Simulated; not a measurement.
# CSe2: the cost of one run

Method: DFT PBE, scalar-relativistic, plane waves, PAW.

## 1. Starting point

The structure is orthorhombic, space group Cmce (No. 64). The conventional cell has a = 7.140 Å, b = 5.990 Å, c = 9.463 Å, α = 90.00°, β = 90.00°, γ = 90.00°. C (site symmetry 2/m) has 2 Se at 1.71 Å as nearest neighbours. Around Se (site symmetry m) lie 1 C at 1.71 Å.

As a file:

```cif
data_structure
_symmetry_space_group_name_H-M 'P 1'
_symmetry_Int_Tables_number 1
_cell_length_a 4.6596
_cell_length_b 4.6596
_cell_length_c 9.4627
_cell_angle_alpha 90.000
_cell_angle_beta 90.000
_cell_angle_gamma 79.989
_cell_volume 202.32
loop_
_atom_site_label
_atom_site_type_symbol
_atom_site_fract_x
_atom_site_fract_y
_atom_site_fract_z
_atom_site_occupancy
C1 C 0.50000 0.50000 0.50000 1
C2 C 0.00000 0.00000 0.00000 1
Se1 Se 0.71242 0.28758 0.62062 1
Se2 Se 0.28758 0.71242 0.37938 1
Se3 Se 0.78758 0.21242 0.12061 1
Se4 Se 0.21242 0.78758 0.87938 1
```

The structure comes from the Materials Project (structure only).

## 2. Reference: the cell as listed

File input.yaml:

```yaml
crystal:
  lattice:
    - [3.569767, -2.99478, 0.0]
    - [3.569767, 2.99478, 0.0]
    - [0.0, 0.0, 9.462652]
  atoms:
    - { symbol: C, position: [0.5, 0.5, 0.5] }
    - { symbol: C, position: [0.0, 0.0, 0.0] }
    - { symbol: Se, position: [0.712422, 0.287578, 0.620615] }
    - { symbol: Se, position: [0.287578, 0.712422, 0.379385] }
    - { symbol: Se, position: [0.787578, 0.212422, 0.120615] }
    - { symbol: Se, position: [0.212422, 0.787578, 0.879385] }
basis:
  ecutwfc: 420
kpoints:
  mp_grid: { grid: [6, 6, 4] }
hamiltonian:
  xc: pbe
scf:
  occupations: { method: gaussian, width: 0.02 }
output:
  forces: true
  stress: true
  eigenvalues: true
  populations: true
```

What time and memory should one allow on 1 thread of an Arm CPU, shared host?

About 17 s, with a peak of 0.52 GiB.
